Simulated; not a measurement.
**CaF$_{2}$ (Fm-3m), random displacements**

These are results of an electronic-structure code, DFT r2SCAN, scalar-relativistic, plane waves, PAW, not measurements. Settings: plane waves to 500 eV, k-mesh 4×4×4 (Γ-centred), Gaussian smearing 0.05 eV. No spin polarisation. Energies are free energies at this smearing, counted from the undisturbed cell; pressure is positive in compression.

The starting cell (as given, not relaxed at this level):

```xyz
12
Lattice="5.4625 0.0000 0.0000 0.0000 -5.4625 0.0000 0.0000 0.0000 -5.4625" Properties=species:S:1:pos:R:3 pbc="T T T"
Ca    0.0000   -2.7313   -2.7313
Ca    2.7313    0.0000   -2.7313
Ca    2.7313   -2.7313    0.0000
Ca    0.0000    0.0000    0.0000
F     1.3656   -1.3656   -1.3656
F     4.0969   -4.0969   -1.3656
F     4.0969   -1.3656   -4.0969
F     1.3656   -4.0969   -4.0969
F     4.0969   -4.0969   -4.0969
F     1.3656   -1.3656   -4.0969
F     1.3656   -4.0969   -1.3656
F     4.0969   -1.3656   -1.3656
```

The atoms are displaced (Å, in the unstrained cell):

| atom | ux | uy | uz |
| --- | --- | --- | --- |
| Ca1 | 0.024 | 0.327 | 0.201 |
| Ca2 | 0.149 | 0.085 | -0.170 |
| Ca3 | -0.299 | 0.040 | 0.166 |
| Ca4 | 0.047 | 0.043 | 0.169 |
| F5 | 0.132 | -0.259 | 0.017 |
| F6 | 0.214 | -0.199 | -0.131 |
| F7 | -0.041 | 0.010 | -0.339 |
| F8 | 0.146 | -0.195 | 0.043 |
| F9 | -0.495 | -0.117 | -0.085 |
| F10 | -0.083 | 0.126 | 0.029 |
| F11 | 0.196 | 0.112 | -0.043 |
| F12 | 0.009 | 0.026 | 0.144 |

Strain (Voigt, engineering shear): (-0.0218, 0.0362, 0.0689, 0.0796, 0.0981, -0.0477).

**Question.** What are the energy change, the stress and the forces?

**Answer.** ΔE = 354.2 meV/atom; stress (xx, yy, zz, yz, xz, xy; compression positive) (8.04, 2.56, -1.02, -5.96, -3.87, 3.35) GPa; gap on the mesh 5.95 eV.
| atom | Fx (eV/Å) | Fy | Fz |
| --- | --- | --- | --- |
| Ca1 | -0.48 | -1.52 | 0.92 |
| Ca2 | -1.92 | -3.15 | 4.99 |
| Ca3 | 1.36 | 0.19 | -1.17 |
| Ca4 | 0.19 | 1.05 | -2.00 |
| F5 | -0.62 | 1.43 | -0.10 |
| F6 | 0.18 | 0.61 | -0.28 |
| F7 | -0.48 | -0.65 | 2.09 |
| F8 | -4.19 | 0.51 | -0.02 |
| F9 | 5.60 | 3.21 | -3.71 |
| F10 | 0.19 | -0.60 | 0.04 |
| F11 | -0.20 | -0.64 | 0.33 |
| F12 | 0.37 | -0.44 | -1.09 |

Cost: 1 run of about 1.3 core-minutes, on Arm Neoverse V1 (shared hosts).